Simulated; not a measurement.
# FeNi: the easy axis, part 2 of 2

Aim: the energy of FeNi as its moments point along 001, 100, 110, with spin-orbit coupling, self-consistently or by the force theorem. The runs shown use PAW and LAPW. Its runs: collinear moments without spin-orbit coupling (PAW and LAPW); spin-orbit coupling in one pass over the collinear state, moments along 001 (LAPW); spin-orbit coupling, moments along 001 (LAPW); spin-orbit coupling, moments along 100 (LAPW).

DFT LDA; a database cell (COD). Earlier steps stand in the parts before.

### Step 5. Spin-orbit coupling, moments along 001, LAPW

File input.yaml:

```yaml
crystal:
  lattice:
    - [2.533, 0.0, 0.0]
    - [0.0, 2.533, 0.0]
    - [0.0, 0.0, 3.582]
  atoms:
    - { symbol: Fe, position: [0.0, 0.0, 0.0], spin: 2.6, spin_axis: [0.0, 0.0, 1.0] }
    - { symbol: Ni, position: [0.5, 0.5, 0.5], spin: 0.7, spin_axis: [0.0, 0.0, 1.0] }
magnetization:
  noncollinear: true
  spin_orbit: true
kpoints:
  mp_grid: { grid: [11, 11, 8] }
scf:
  occupations: { method: fermi_dirac, width: 0.025 }
  convergence: { dr2_threshold: 1.0e-08 }
  max_iter: 60
  lower_state_search: "off"
hamiltonian:
  xc: lda
  pseudopotentials: { kind: all_electron, lapw: { basis_error: 2.5e-05 } }
output:
  eigenvalues: false
  hubbard: { sites: [{ species: Fe, l: d }, { species: Ni, l: d }] }
checkpoint:
  write: state
  compress: false
  write_every: 100000
  read: start
```

Started as:

```console
$ dft run input.yaml --threads 3 --pin off --max-ram 6144MiB --backend cpu --events-out ev --progress --plain --runs-dir out
```

What it wrote:

```text
Warning: checkpoint.read: spin treatment differs: saved collinear, current noncollinear; the saved charge density seeds this run and the saved magnetisation is carried along the axis that this deck's starting moments share; the saved density holds an absolute magnetisation of 3.4e0 μB; saved orbitals and DFT+U occupations are not carried
settings of this run that can trade accuracy for cost: output.eigenvalues: false. Do not mix this run's numbers with those of runs without the same settings; the input reference describes each key
Fe: projections on atomic orbitals take those of the free atom 1s2 2s2 2p6 3s2 3p6 3d6 4s2, of charge +0.00 (hamiltonian.pseudopotentials.projection_atoms)
Ni: projections on atomic orbitals take those of the free atom 1s2 2s2 2p6 3s2 3p6 3d8 4s2, of charge +0.00 (hamiltonian.pseudopotentials.projection_atoms)
LAPW: plane waves up to 10.595 Å⁻¹, error target 2.5e-5 eV per atom; Dirac's equation on spinors; Fe in spheres of 1.266 Å, 16 of its electrons in bands; Ni in spheres of 1.266 Å, 18 of its electrons in bands
Engine: dft
Pseudopotentials: kind: all_electron
Pseudopotential: Fe, LAPW, valence charge 16, Dirac's equation, gaussian nucleus
Pseudopotential: Ni, LAPW, valence charge 18, Dirac's equation, gaussian nucleus
Functional definition: SPW92
  exchange = slater_x
  correlation = pw_c
Crystal: 2 atoms, lattice volume = 22.982 Å³
Basis set: ecut = 427.6632633893931 eV, 481 PW (Γ), exchange–correlation at level 2
Bands: 42, of which v1, the nominal top of the filled ones, is band 34 counted from 1 (33 counted from 0)
Symmetry: 8 space group operations + 8 with time reversal
Magnetic group: BNS 123.345 (UNI 1005), of the structure as read, at distance tolerance 2.8e-5 Å
k-points: 105 of 968 (time reversal used)
Non-local potential: Fe, projectors of the file, none
Non-local potential: Ni, projectors of the file, none
Initial density: read from a saved state, or passed on in memory by an earlier SCF of this step, an earlier step, the calling program or the single point that the run made first
Starting moments: Σ|m| = 3.3 μB on 2 of 2 sites; this step starts from the density that it was given
Initial wavefunctions: plane waves of lowest kinetic energy (no species holds an atomic orbital)
Functional: x = slater, c = lda
iter 1 solved again at ethr=5.88e-8 eV; its pass at ethr=1.00e-1 eV (dr2=2.00e-5 eV) is discarded
SCF iter   1: F=—  HF=-75892.056239 eV  |F-HF|=—  |Δ(HF+E_count)|=         —  Δρ=2.74e-4  dr2=1.60e-5  dr2_m=5.67e-6  ethr=5.88e-8  |M|=3.22e0 ∫|m|=3.42e0 μB  β_m=0.30  ⟨swp⟩=5.2  Hψ=41938  notcnv=0
the basis was enlarged: its passes take 23.3 MiB over the memory plan, 3 of 3 planned eigensolver slots
preconditioner: auto → none  [metal: Δε(μ)=0.015 eV  Ē_g=6.071 eV  σ=0.025 eV  W_gap=0.14  n_scr=6 (ndim 8)  ℏωp=32.9 eV  f_vac=0.000  D(μ)=2.15/eV (n_scr^D=28)]
SCF iter   2: F=—  HF=-75892.056261 eV  |F-HF|=—  |Δ(HF+E_count)|=   2.19e-5  Δρ=6.54e-4  dr2=1.99e-4  dr2_m=7.74e-6  ethr=4.72e-8  |M|=3.22e0 ∫|m|=3.42e0 μB  β_m=0.17  ⟨swp⟩=2.2  Hψ=12774  notcnv=0  recentre
SCF iter   3: F=—  HF=-75892.056260 eV  |F-HF|=—  |Δ(HF+E_count)|=   9.90e-7  Δρ=6.39e-4  dr2=1.88e-4  dr2_m=1.23e-5  ethr=4.72e-8  |M|=3.22e0 ∫|m|=3.42e0 μB  β_m=0.05  ⟨swp⟩=3.0  Hψ=13149  notcnv=0
iter 4 solved again at ethr=1.07e-10 eV; its pass at ethr=4.72e-8 eV (dr2=3.63e-8 eV) is discarded
SCF iter   4: F=—  HF=-75892.056213 eV  |F-HF|=—  |Δ(HF+E_count)|=   4.67e-5  Δρ=1.53e-4  dr2=3.63e-8  dr2_m=1.95e-6  ethr=1.07e-10  |M|=3.22e0 ∫|m|=3.42e0 μB  β_m=0.06  ⟨swp⟩=2.9  Hψ=22408  notcnv=0
SCF iter   5: F=—  HF=-75892.056211 eV  |F-HF|=—  |Δ(HF+E_count)|=   2.40e-6  Δρ=9.87e-5  dr2=9.19e-9  dr2_m=7.75e-7  ethr=1.07e-10  |M|=3.22e0 ∫|m|=3.42e0 μB  β_m=0.27  ⟨swp⟩=3.0  Hψ=14634  notcnv=0
SCF iter   6: F=—  HF=-75892.056215 eV  |F-HF|=—  |Δ(HF+E_count)|=   4.39e-6  Δρ=2.00e-5  dr2=1.26e-8  dr2_m=2.38e-8  ethr=2.70e-11  |M|=3.22e0 ∫|m|=3.42e0 μB  β_m=0.41  ⟨swp⟩=3.0  Hψ=15080  notcnv=0
SCF iter   7: F=—  HF=-75892.056214 eV  |F-HF|=—  |Δ(HF+E_count)|=   8.33e-7  Δρ=1.37e-5  dr2=8.53e-8  dr2_m=5.25e-9  ethr=2.70e-11  |M|=3.22e0 ∫|m|=3.42e0 μB  β_m=0.61  ⟨swp⟩=3.0  Hψ=13925  notcnv=0
SCF iter   8: F=—  HF=-75892.056214 eV  |F-HF|=—  |Δ(HF+E_count)|=   2.43e-8  Δρ=5.95e-6  dr2=1.52e-8  dr2_m=1.02e-9  ethr=2.70e-11  |M|=3.22e0 ∫|m|=3.42e0 μB  β_m=0.77  ⟨swp⟩=2.0  Hψ=12744  notcnv=0
SCF iter   9: F=—  HF=-75892.056214 eV  |F-HF|=—  |Δ(HF+E_count)|=   5.27e-9  Δρ=2.98e-6  dr2=3.62e-9  dr2_m=1.49e-10  ethr=2.70e-11  |M|=3.22e0 ∫|m|=3.42e0 μB  β_m=0.76  ⟨swp⟩=2.0  Hψ=12744  notcnv=0
iter 10 did not close the SCF: its close was put off for a basis of augmented plane waves that was refined there (scf_convergence_deferred on its scf_iter line)
SCF iter  10: F=-75892.056214 eV  HF=-75892.056214 eV  |F-HF|=2.33e-10  |Δ(HF+E_count)|=   1.18e-9  Δρ=3.85e-7  dr2=8.41e-11  dr2_m=2.72e-12  ethr=1.07e-11  |M|=3.22e0 ∫|m|=3.42e0 μB  β_m=0.77  ⟨swp⟩=2.0  Hψ=12744  notcnv=0
SCF iter  11: F=—  HF=-75892.056509 eV  |F-HF|=—  |Δ(HF+E_count)|=         —  Δρ=9.76e-8  dr2=1.81e-12  dr2_m=5.10e-13  ethr=2.39e-12 (applied; sched 1.00e-12)  |M|=3.22e0 ∫|m|=3.42e0 μB  β_m=0.77  ⟨swp⟩=2.0  Hψ=12744  notcnv=0
the basis was enlarged: its passes take 35.1 MiB over the memory plan, 3 of 3 planned eigensolver slots
SCF iter  12: F=—  HF=-75892.056510 eV  |F-HF|=—  |Δ(HF+E_count)|=   1.23e-6  Δρ=8.64e-6  dr2=4.49e-8  dr2_m=3.53e-9  ethr=2.75e-12 (applied; sched 1.00e-12)  |M|=3.22e0 ∫|m|=3.42e0 μB  β_m=0.88  ⟨swp⟩=3.0  Hψ=14661  notcnv=0
SCF iter  13: F=—  HF=-75892.056510 eV  |F-HF|=—  |Δ(HF+E_count)|=   9.86e-8  Δρ=4.90e-6  dr2=1.50e-8  dr2_m=6.47e-10  ethr=2.79e-12 (applied; sched 1.00e-12)  |M|=3.22e0 ∫|m|=3.42e0 μB  β_m=0.94  ⟨swp⟩=3.1  Hψ=14688  notcnv=0
SCF iter  14: F=—  HF=-75892.056510 eV  |F-HF|=—  |Δ(HF+E_count)|=   2.15e-9  Δρ=4.27e-6  dr2=1.09e-8  dr2_m=2.37e-10  ethr=2.79e-12 (applied; sched 1.00e-12)  |M|=3.22e0 ∫|m|=3.42e0 μB  β_m=0.79  ⟨swp⟩=3.0  Hψ=14670  notcnv=0
SCF iter  15: F=—  HF=-75892.056510 eV  |F-HF|=—  |Δ(HF+E_count)|=   1.73e-9  Δρ=2.21e-6  dr2=1.29e-9  dr2_m=1.09e-10  ethr=2.62e-12 (applied; sched 1.00e-12)  |M|=3.22e0 ∫|m|=3.42e0 μB  β_m=0.62  ⟨swp⟩=3.0  Hψ=14021  notcnv=0
SCF iter  16: F=—  HF=-75892.056510 eV  |F-HF|=—  |Δ(HF+E_count)|=   1.02e-9  Δρ=2.24e-6  dr2=2.08e-9  dr2_m=1.09e-10  ethr=2.39e-12 (applied; sched 1.00e-12)  |M|=3.22e0 ∫|m|=3.42e0 μB  β_m=0.81  ⟨swp⟩=2.0  Hψ=12753  notcnv=0
SCF iter  17: F=-75892.056510 eV  HF=-75892.056510 eV  |F-HF|=9.46e-10  |Δ(HF+E_count)|=  5.24e-10  Δρ=5.66e-7  dr2=8.00e-11  dr2_m=9.38e-13  ethr=2.39e-12 (applied; sched 1.00e-12)  |M|=3.22e0 ∫|m|=3.42e0 μB  ⟨swp⟩=2.0  Hψ=12744  notcnv=0
SCF 1 converged in 17 iterations: F = -75892.056510 eV  dr2 = 8.00e-11
SCF converged after 17 iterations
Magnetization: |M| = 3.2202 μB,  M = (+0.0000, -0.0000, +3.2202) μB
Absolute magnetization: 3.4173 μB (∫|m|)
  site 0: m = (+0.0000, +0.0000, +2.6265) μB, |m| = 2.6265 μB  (R = 1.27 Å)
  site 1: m = (+0.0000, +0.0000, +0.6400) μB, |m| = 0.6400 μB  (R = 1.27 Å)
Free energy (F): -75892.056510 eV
Harris-Foulkes:  -75892.056510 eV  (|F-HF|=9.46e-10)
Internal energy: -75892.052422 eV  (E = F + TS)
E sigma→0 (E₀):  -75892.054466 eV
Entropy (-TS):   -0.004088 eV (-2.044 meV/atom)
Fermi energy:    17.490997 eV
--- Per-component energies (eV) ---
  E_band       = -520.438871
  E_kinetic    = 76995.490934
  E_xc         = -3123.631553
  E_electrostatic = -149763.911803  (all electrons and nuclei)
  E_smearing   = -0.004088  (= −TS)
  E_closure    = 0.000000  (closes the sum)
  E_atoms      = -75873.680792  (free atoms, spherical and without spin; not in F)
  Σ components = -75892.056510   (vs F -75892.056510, Δ=0.00e0)
  Basis errors (estimates in eV, not in F): energy 4.8e-6 per atom: plane waves 3.8e-6 (2.0e-6 summed), levels above the bands 3.6e-110, relativity 3.2e-9, radial functions 9.7e-7, core shells 2.0e-9; eigenvalues (radial functions only) 3.2e-8; not estimated: angular momenta, meshes, grids; target (lapw.basis_error) 2.5e-5; muffin-tin radii Fe 1.266 Å, Ni 1.266 Å
--- Occupation matrices: 2 shells (Löwdin-built; ε = 2.00e-2, provisional) ---
  Fe0 d_3D: site group D4h (4/mmm)
  Fe0 d_3D spinor Tr n = 6.8056  λ = 0.325 0.329 0.422 0.438 0.545 0.936 0.943 0.945 0.961 0.961  [2× z2 0.50 (Eg 1.00) E1/2g(0.50) | 2× xz 0.50 (T2g 1.00) E1/2g(0.50) | x2-y2 0.99 (T2g 0.99) E3/2g(1.00) | 5× z2 0.20 (T2g 0.60) E3/2g(0.60)]
  Ni1 d_3D: site group D4h (4/mmm)
  Ni1 d_3D spinor Tr n = 8.8153  λ = 0.731 0.778 0.829 0.838 0.886 0.942 0.943 0.946 0.960 0.962  [x2-y2 0.99 (T2g 0.99) E3/2g(1.00) | z2 0.99 (Eg 0.99) E1/2g(1.00) | 2× xz 0.50 (T2g 1.00) E1/2g(0.50) | xy 0.99 (Eg 0.99) E3/2g(1.00) | 5× z2 0.20 (T2g 0.60) E3/2g(0.60)]
  Tr n, λ and their labels are of the run-group-symmetrised matrices; stabiliser: 16 of 32 elements of G0×{1,Θ} (closed), max defect 4.4e-15 at τ = 4.2e-3
settings of this run that can trade accuracy for cost: output.eigenvalues: false. Do not mix this run's numbers with those of runs without the same settings; the input reference describes each key
```

It took 4.6 min on 3 threads of Arm Neoverse V1, shared host; peak memory 1.6 GiB.

In short: total moment 3.22 μB; moments (x, y, z) Fe1 (0.00, 0.00, 2.63), Ni2 (0.00, 0.00, 0.64) μB.

### Step 6. Spin-orbit coupling, moments along 100, LAPW

Edit input.yaml of step 5 so:

```diff
@@ -6,4 +6,4 @@
   atoms:
-    - { symbol: Fe, position: [0.0, 0.0, 0.0], spin: 2.6, spin_axis: [0.0, 0.0, 1.0] }
-    - { symbol: Ni, position: [0.5, 0.5, 0.5], spin: 0.7, spin_axis: [0.0, 0.0, 1.0] }
+    - { symbol: Fe, position: [0.0, 0.0, 0.0], spin: 2.6, spin_axis: [1.0, 0.0, 0.0] }
+    - { symbol: Ni, position: [0.5, 0.5, 0.5], spin: 0.7, spin_axis: [1.0, 0.0, 0.0] }
 magnetization:
```

Started as:

```console
$ dft run input.yaml --threads 3 --pin off --max-ram 6144MiB --backend cpu --events-out ev --progress --plain --runs-dir out
```

What it wrote:

```text
Warning: checkpoint.read: this run does not take the saved moments as they stand; it starts from the loaded state with its moments turned by 90.0° as a whole, onto this run's starting moments. This run's starting moments or starting_ns are not those of the run that wrote the state: the moments' sizes, and any DFT+U occupations that it takes, are the state's, so the run may converge into the producing seed's basin. Where atoms have moved since the state was saved, this difference can also decide whether moments are moved with them. A self-consistent run of this deck without the state starts from its starting moments and, under a DFT+U term, its starting_ns
settings of this run that can trade accuracy for cost: output.eigenvalues: false. Do not mix this run's numbers with those of runs without the same settings; the input reference describes each key
Fe: projections on atomic orbitals take those of the free atom 1s2 2s2 2p6 3s2 3p6 3d6 4s2, of charge +0.00 (hamiltonian.pseudopotentials.projection_atoms)
Ni: projections on atomic orbitals take those of the free atom 1s2 2s2 2p6 3s2 3p6 3d8 4s2, of charge +0.00 (hamiltonian.pseudopotentials.projection_atoms)
LAPW: plane waves up to 10.595 Å⁻¹, error target 2.5e-5 eV per atom; Dirac's equation on spinors; Fe in spheres of 1.266 Å, 16 of its electrons in bands; Ni in spheres of 1.266 Å, 18 of its electrons in bands
[... 7 set-up lines as earlier in the session ...]
Crystal: 2 atoms, lattice volume = 22.982 Å³
Basis set: ecut = 427.6632633893931 eV, 481 PW (Γ), exchange–correlation at level 2
Bands: 42, of which v1, the nominal top of the filled ones, is band 34 counted from 1 (33 counted from 0)
Symmetry: 4 space group operations + 4 with time reversal
Magnetic group: BNS 47.252 (UNI 350), of the structure as read, at distance tolerance 2.8e-5 Å
k-points: 180 of 968 (time reversal used)
[... 3 set-up lines as earlier in the session ...]
Starting moments: Σ|m| = 3.3 μB on 2 of 2 sites; this step starts from the density that it was given
[... 2 set-up lines as earlier in the session ...]
iter 1 solved again at ethr=1.70e-8 eV; its pass at ethr=1.00e-1 eV (dr2=5.79e-6 eV) is discarded
SCF iter   1: F=—  HF=-75892.056442 eV  |F-HF|=—  |Δ(HF+E_count)|=         —  Δρ=1.96e-4  dr2=1.13e-7  dr2_m=2.17e-6  ethr=1.70e-8  |M|=3.22e0 ∫|m|=3.42e0 μB  β_m=0.30  ⟨swp⟩=5.6  Hψ=74489  notcnv=0
the basis was enlarged: its passes take 35.1 MiB over the memory plan, 3 of 3 planned eigensolver slots
preconditioner: auto → none  [metal: Δε(μ)=0.010 eV  Ē_g=6.071 eV  σ=0.025 eV  W_gap=0.10  n_scr=6 (ndim 8)  ℏωp=32.9 eV  f_vac=0.000  D(μ)=2.15/eV (n_scr^D=28)]
SCF iter   2: F=—  HF=-75892.056452 eV  |F-HF|=—  |Δ(HF+E_count)|=   9.37e-6  Δρ=1.40e-4  dr2=6.23e-7  dr2_m=1.07e-6  ethr=3.33e-10  |M|=3.22e0 ∫|m|=3.42e0 μB  β_m=0.64  ⟨swp⟩=2.8  Hψ=22482  notcnv=0
SCF iter   3: F=—  HF=-75892.056607 eV  |F-HF|=—  |Δ(HF+E_count)|=   1.55e-4  Δρ=1.17e-3  dr2=6.39e-4  dr2_m=2.50e-5  ethr=3.33e-10  |M|=3.22e0 ∫|m|=3.41e0 μB  β_m=0.31  ⟨swp⟩=3.9  Hψ=27772  notcnv=0  recentre
SCF iter   4: F=—  HF=-75892.056463 eV  |F-HF|=—  |Δ(HF+E_count)|=   1.44e-4  Δρ=1.77e-5  dr2=1.54e-8  dr2_m=2.99e-8  ethr=3.33e-10  |M|=3.22e0 ∫|m|=3.42e0 μB  β_m=0.53  ⟨swp⟩=3.9  Hψ=27016  notcnv=0
SCF iter   5: F=—  HF=-75892.056464 eV  |F-HF|=—  |Δ(HF+E_count)|=   7.41e-7  Δρ=1.98e-5  dr2=1.67e-7  dr2_m=1.09e-8  ethr=4.53e-11  |M|=3.22e0 ∫|m|=3.42e0 μB  β_m=0.50  ⟨swp⟩=3.0  Hψ=24907  notcnv=0
SCF iter   6: F=—  HF=-75892.056464 eV  |F-HF|=—  |Δ(HF+E_count)|=   1.60e-8  Δρ=8.56e-6  dr2=2.03e-8  dr2_m=3.63e-9  ethr=4.53e-11  |M|=3.22e0 ∫|m|=3.42e0 μB  β_m=0.41  ⟨swp⟩=3.0  Hψ=24847  notcnv=0
SCF iter   7: F=—  HF=-75892.056464 eV  |F-HF|=—  |Δ(HF+E_count)|=   4.34e-8  Δρ=3.91e-6  dr2=6.57e-9  dr2_m=5.81e-10  ethr=4.53e-11  |M|=3.22e0 ∫|m|=3.42e0 μB  β_m=0.55  ⟨swp⟩=2.5  Hψ=22014  notcnv=0
SCF iter   8: F=-75892.056464 eV  HF=-75892.056464 eV  |F-HF|=6.58e-9  |Δ(HF+E_count)|=  9.60e-10  Δρ=1.94e-6  dr2=1.73e-9  dr2_m=1.15e-10  ethr=1.93e-11  |M|=3.22e0 ∫|m|=3.42e0 μB  ⟨swp⟩=2.0  Hψ=21856  notcnv=0
SCF 1 converged in 8 iterations: F = -75892.056464 eV  dr2 = 1.73e-9
SCF converged after 8 iterations
Magnetization: |M| = 3.2193 μB,  M = (+3.2193, -0.0000, -0.0000) μB
Absolute magnetization: 3.4164 μB (∫|m|)
  site 0: m = (+2.6255, +0.0000, +0.0000) μB, |m| = 2.6255 μB  (R = 1.27 Å)
  site 1: m = (+0.6401, +0.0000, -0.0000) μB, |m| = 0.6401 μB  (R = 1.27 Å)
Free energy (F): -75892.056464 eV
Harris-Foulkes:  -75892.056464 eV  (|F-HF|=6.58e-9)
Internal energy: -75892.052380 eV  (E = F + TS)
E sigma→0 (E₀):  -75892.054422 eV
Entropy (-TS):   -0.004084 eV (-2.042 meV/atom)
Fermi energy:    17.491692 eV
--- Per-component energies (eV) ---
  E_band       = -520.441936
  E_kinetic    = 76995.487096
  E_xc         = -3123.630122
  E_electrostatic = -149763.909353  (all electrons and nuclei)
  E_smearing   = -0.004084  (= −TS)
  E_closure    = 0.000000  (closes the sum)
  E_atoms      = -75873.680792  (free atoms, spherical and without spin; not in F)
  Σ components = -75892.056464   (vs F -75892.056464, Δ=0.00e0)
  Basis errors (estimates in eV, not in F): energy 4.8e-6 per atom: plane waves 3.8e-6 (2.0e-6 summed), levels above the bands 3.7e-110, relativity 3.2e-9, radial functions 9.7e-7, core shells 2.0e-9; eigenvalues (radial functions only) 3.1e-8; not estimated: angular momenta, meshes, grids; target (lapw.basis_error) 2.5e-5; muffin-tin radii Fe 1.266 Å, Ni 1.266 Å
--- Occupation matrices: 2 shells (Löwdin-built; ε = 2.00e-2, provisional) ---
  Fe0 d_3D: site group D4h (4/mmm)
  Fe0 d_3D spinor Tr n = 6.8058  λ = 0.324 0.330 0.430 0.431 0.545 0.936 0.944 0.944 0.961 0.962  [2× xy 0.50 (Eg 0.99) E3/2g(0.50) | 2× xz 0.50 (T2g 0.99) E3/2g(0.51) | x2-y2 0.99 (T2g 1.00) E3/2g(1.00) | 5× z2 0.20 (T2g 0.60) E3/2g(0.60)]
  Ni1 d_3D: site group D4h (4/mmm)
  Ni1 d_3D spinor Tr n = 8.8152  λ = 0.731 0.776 0.833 0.836 0.885 0.942 0.944 0.946 0.960 0.962  [x2-y2 0.99 (T2g 1.00) E3/2g(1.00) | z2 0.96 (Eg 0.96) E1/2g(0.99) | 2× xz 0.50 (T2g 0.98) E3/2g(0.52) | xy 0.98 (Eg 0.98) E3/2g(0.99) | 5× xy 0.20 (T2g 0.60) E3/2g(0.59)]
  Tr n, λ and their labels are of the run-group-symmetrised matrices; stabiliser: 8 of 32 elements of G0×{1,Θ} (closed), max defect 2.3e-15 at τ = 4.2e-3
settings of this run that can trade accuracy for cost: output.eigenvalues: false. Do not mix this run's numbers with those of runs without the same settings; the input reference describes each key
```

It took 4.4 min on 3 threads of Arm Neoverse V1, shared host; peak memory 2.1 GiB.

Result: total moment 3.22 μB; moments (x, y, z) Fe1 (2.63, 0.00, 0.00), Ni2 (0.64, 0.00, 0.00) μB.

### Step 7. Side by side

| method | direction | largest spin moment (μB) | orbital moment along it (μB) |
| --- | --- | --- | --- |
| LAPW, one pass | 001 | 2.63 | Fe1 0.067, Ni2 0.039 |
| LAPW, self-consistent | 001 | 2.63 | Fe1 0.067, Ni2 0.039 |
| LAPW, self-consistent | 100 | 2.63 | Fe1 0.061, Ni2 0.042 |

Energy in meV per cell, from moments along 001 (the labels name directions in a frame tied to the magnetic cell's main axis, as the inputs give them, not Miller indices of the cell listed):

```
               method   k mesh    100  110
LAPW, self-consistent  11×11×8  0.046    –
```

### Step 8. Results

The summary covers parts 1 to 2.

| quantity | value |
| --- | --- |
| easy direction (LAPW, self-consistent, 11×11×8) | 001, hardest of 2 run 0.05 meV/cell higher |

**Reading.** By LAPW, self-consistent, among 001 and 100, the easy direction is 001, and the hardest costs 0.05 meV a cell more; mesh and smearing weren't converged for energies this small. Shape anisotropy and temperature are left out.
